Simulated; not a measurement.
# Calculated field gradients at the nuclei for Ga2S3

The cell is an entry of the Crystallography Open Database (COD), atoms as given.

Space group Cc (No. 9); a = 11.1070, b = 6.3950, c = 7.0210 Å, β = 121.17°.

| site | Wyckoff | site symmetry | x | y | z |
| --- | --- | --- | --- | --- | --- |
| Ga1 | 4a | 1 | 0.5421 | 0.9023 | 0.1251 |
| Ga3 | 4a | 1 | 0.2003 | 0.9321 | 0.1156 |
| S5 | 4a | 1 | 0.4950 | 0.5861 | 0.9838 |
| S7 | 4a | 1 | 0.3378 | 0.9075 | 0.4999 |
| S9 | 4a | 1 | 0.6741 | 0.0840 | 0.0084 |

One atom of each set is listed; the run and its k-mesh use a cell of 10 atoms with edges of 6.41, 6.41, 7.02 Å.

The numbers come from a DFT calculation (PBE, plane waves and PAW, scalar-relativistic, 420 eV cutoff, Γ-centred 8×8×7 k-points, Fermi–Dirac smearing 0.02 eV).

Conventions: |V_zz| ≥ |V_yy| ≥ |V_xx|, η = (V_xx − V_yy)/V_zz, C_Q = eQV_zz/h. ν_Q = 3|C_Q|/[2I(2I − 1)].

Ga-71: I = 3/2, Q = 107.0 mb; 33S: I = 3/2, Q = -69.40 mb. Quadrupole moments are those of Pyykkö's year-2017 table.

```csv
site,atoms,first shell,C_Q (MHz),η,ν_Q (MHz)
Ga1,2,4 S at 2.19–2.33 Å,-14.5,0.38,7.26
Ga3,2,4 S at 2.20–2.32 Å,-14.8,0.13,7.42
S5,2,"2 Ga at 2.19–2.20 Å, angle 106°",25.1,0.53,12.5
S7,2,3 Ga at 2.31–2.32 Å,16.8,0.10,8.39
S9,2,3 Ga at 2.31–2.33 Å,17.0,0.06,8.49
```

At Ga1 and Ga3 V_zz points along its shortest bond, to S (within 4°) in each case. At S7 and S9 V_zz stands upright on the plane through its three neighbours (within 2°) in each case. At S5 V_zz stands upright on the plane of its two bonds (within 1°).

The largest force is 0.3 eV/Å, so the atoms aren't at the calculated equilibrium and relaxing them would move these values.

The run behind this (10 atoms in its input) needed 35 s (wall time) on 4 threads of Intel Xeon Platinum 8488C (Sapphire Rapids), with a peak memory of 1.3 GiB. Command: `dft run input.yaml --threads 4 --pin off --max-ram 8192MiB --backend cpu --events-out ev --progress --plain --runs-dir out`. The host was shared, and the program was a development build.
